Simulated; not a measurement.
**MoPbO4: the band gap up the ladder of functionals**

An exercise on one series of results from a longer session: the logs are not shown, and one member is left open.

The runs shown are made with an electronic-structure code. PAW datasets, plane waves. (Simulation; spin polarisation is off.)

## The structure to begin with

The cell was relaxed beforehand with r2SCAN+rVV10.

The symmetry is I4_1/a (No. 88, tetragonal); a = 5.427 Å, c = 11.968 Å in the conventional setting, 14.68 Å³ an atom. Around Mo lie 4 O at 1.78 Å; around Pb lie 8 O at 2.59–2.62 Å; around O lie 1 Mo at 1.78 Å and 2 Pb at 2.59–2.62 Å.

Structure file:

```cif
data_structure
_symmetry_space_group_name_H-M 'I4_1/a:1'
_symmetry_Int_Tables_number 88
_cell_length_a 5.4266
_cell_length_b 5.4266
_cell_length_c 11.9677
_cell_angle_alpha 90.000
_cell_angle_beta 90.000
_cell_angle_gamma 90.000
_cell_volume 352.42
loop_
_atom_site_label
_atom_site_type_symbol
_atom_site_symmetry_multiplicity
_atom_site_Wyckoff_symbol
_atom_site_fract_x
_atom_site_fract_y
_atom_site_fract_z
_atom_site_occupancy
Mo1 Mo 4 a 0.00000 0.50000 0.25000 1
Pb1 Pb 4 b 0.50000 0.00000 0.25000 1
O1 O 16 f 0.23339 0.85883 0.08200 1
```

The first run:

File input.yaml:

```yaml
crystal:
  lattice:
    - [5.426518082, -0.0003282868, 0.0031655964]
    - [0.0003708797, 5.4265878616, 0.0024451754]
    - [2.7098796622, 2.7104794323, 5.9866449323]
  atoms:
    - { symbol: Mo, position: [0.8750016562, 0.1250073531, 0.7499963279] }
    - { symbol: Mo, position: [0.1249983438, 0.8749926469, 0.2500036721] }
    - { symbol: Pb, position: [0.3749956637, 0.6250041047, 0.7499962614] }
    - { symbol: Pb, position: [0.6250043363, 0.3749958953, 0.2500037386] }
    - { symbol: O, position: [0.2763929768, 0.6518335119, 0.4139968877] }
    - { symbol: O, position: [0.6518507366, 0.8096282341, 0.9139882039] }
    - { symbol: O, position: [0.9341695565, 0.2763931003, 0.913987759] }
    - { symbol: O, position: [0.8096169912, 0.9341609368, 0.4139934455] }
    - { symbol: O, position: [0.1903830088, 0.0658390632, 0.5860065545] }
    - { symbol: O, position: [0.0658304435, 0.7236068997, 0.086012241] }
    - { symbol: O, position: [0.7236070232, 0.3481664881, 0.5860031123] }
    - { symbol: O, position: [0.3481492634, 0.1903717659, 0.0860117961] }
kpoints:
  mp_grid: { grid: [6, 6, 6] }
  band_path:
    path:
      - [[0.0, 0.0, 0.0], [0.4999968023016, 0.5000072532113, 0.4999994225674], [0.4999968023016, 0.5000072532113, 0.7499994225411], [0.4999968023016, 4.055529286525e-06, 0.4999936156661], [0.0, 0.0, 0.0], [-9.02656177047e-20, -5.844419182509e-20, 0.4999999999473], [0.3971962778548, 3.221702878764e-06, 0.6985943373179]]
      - [[0.6027973267483, 4.889355694259e-06, 0.3013928940144], [0.0, 0.0, 0.0]]
      - [[0.4999968023016, 0.5000072532113, 0.4999994225674], [0.6027973267483, 0.3972062476856, 0.4999969160315]]
      - [[0.3971962778548, 0.3972045800328, 0.8971983593351], [-9.02656177047e-20, -5.844419182509e-20, 0.4999999999473]]
    npoints: 10
hamiltonian:
  xc: pbe
scf:
  occupations: { method: fermi_dirac, width: 0.02 }
  n_extra_bands: 7
output:
  forces: true
  stress: true
  eigenvalues: true
  write_density: true
  write_potential: true
  elf: true
  volumetric_format: npy
```

Among the steps run: PBE band path; Single point with r2SCAN; HSE06 at the same geometry; Single point with PBE+SOC; PBE0.

One table of the session follows, with a row left open; its other results are not shown here.

```
  level  gap (eV)
    PBE      2.62
 r2SCAN      2.88
  HSE06         ?
PBE+SOC      2.48
   PBE0      4.33
```

Estimate the missing values for HSE06.

**Answer.** gap (eV): 3.62. In the column «gap (eV)» it lies between r2SCAN (2.88) and PBE0 (4.33).

Meshes: PBE 6×6×6, r2SCAN 6×6×6, HSE06 4×4×4, PBE+SOC 6×6×6, PBE0 4×4×4

In words: The gap runs from 2.48 eV (PBE+SOC) to 4.33 eV (PBE0). PBE reaches 72 % of the HSE06 value, and r2SCAN 80 %. PBE0 lies 0.71 eV above HSE06, which differs from it by screening the long-range exchange.

Limits of these values: Warnings in the runs' records: near symmetry operations not taken, stress scf threshold loose, stress exchange threshold loose.

Cost: 5 timed runs behind this (inputs of 12 atoms) took 14 s to 2.7 min of wall time each (median 53 s), on one NVIDIA H100 GPU, with 2 threads of AMD EPYC 7R13 (Zen 3). Among them: r2SCAN single point, 14 s; PBE band structure, 53 s; PBE0 single point, 2.4 min; HSE06 single point, 2.7 min. Each time covers all that its run computed. The hosts were shared, so the times are rough. The program was a development build.
